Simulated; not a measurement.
# Size effect of resistivity from band structure

Plane-wave DFT, PBEsol, scalar-relativistic PAW potentials, cutoff 420 eV, no spin-orbit coupling; no spin polarisation. Relaxed crystals; Boltzmann transport at 300 K with one relaxation time τ for all states, on bands interpolated from the mesh shown (Fermi–Dirac smearing 0.15 eV in the self-consistent run).

| metal | k mesh | σ/τ xx, yy, zz (10²⁰ Ω⁻¹ m⁻¹ s⁻¹) | N(E_F) (states eV⁻¹ nm⁻³, both spins) |
| --- | --- | --- | --- |
| NbN (Fm-3m) | 16×16×16 | 20.95, 20.95, 20.95 | 44.4 |
| Cu₃Sn (Pmmn) | 8×8×8 | 11.83, 11.26, 10.59 | 18.7 |
| Ag (Fm-3m) | 20×20×20 | 17.28, 17.28, 17.28 | 15.8 |
| Rh (Fm-3m) | 20×20×20 | 21.24, 21.24, 21.24 | 91.7 |

Task: Get the Fermi velocity and ρλ of each, along its best-conducting axis, without knowing τ.

Result: The trace of σ/τ is e²N(E_F)⟨v²⟩, which gives the root mean square velocity. With ρ = 1/((σ/τ)τ) and λ = vτ the time drops out: ρλ = v/(σ/τ).
```csv
metal,v (10⁵ m/s),ρλ (10⁻¹⁶ Ω m²)
Rh (Fm-3m),6.59,3.1
NbN (Fm-3m),9.40,4.5
Ag (Fm-3m),14.31,8.3
Cu₃Sn (Pmmn),10.60,9.0
```

ρλ measures the inverse of the Fermi surface's area in k space (1/(ρλ) = e²S_F/(12π³ħ) for an isotropic metal), not the velocity: slow d electrons on a large surface can match fast s electrons. Copper's value in the literature is about 6.7×10⁻¹⁶ Ω m².

Task: How much resistivity do surfaces and grain boundaries add in a square wire 15 nm wide, with diffuse surfaces, grains as wide as the wire and a reflection coefficient of 0.3?

Result: In the common approximations to Fuchs–Sondheimer and Mayadas–Shatzkes, Δρ = ρλ [3(1 − p)/(4d) + 3R/(2D(1 − R))], with specularity p = 0, R = 0.3, and width d and grain size D both 15 nm, so Δρ = ρλ × 0.93×10⁸ m⁻¹: Rh (Fm-3m) 2.9 μΩ cm, NbN (Fm-3m) 4.2 μΩ cm, Ag (Fm-3m) 7.7 μΩ cm, Cu₃Sn (Pmmn) 8.3 μΩ cm. The rise is smallest in Rh (Fm-3m). The wire's resistivity is this plus the bulk value, which needs phonon and disorder scattering and wasn't computed, so a small ρλ is needed but not enough: a wire metal must also be stable, stay ordered and resist electromigration and oxidation. One τ for all states gives, as a rule, a lower ρλ than one λ would, by some tens of per cent where velocities vary over the Fermi surface, which flatters d metals against copper, and the values hang on the mesh.

Cost: about 45 core-minutes for the runs cited, on AMD EPYC 7R43 (Zen 3), AMD EPYC 9B45 (Zen 5), Arm Neoverse V2 (shared hosts).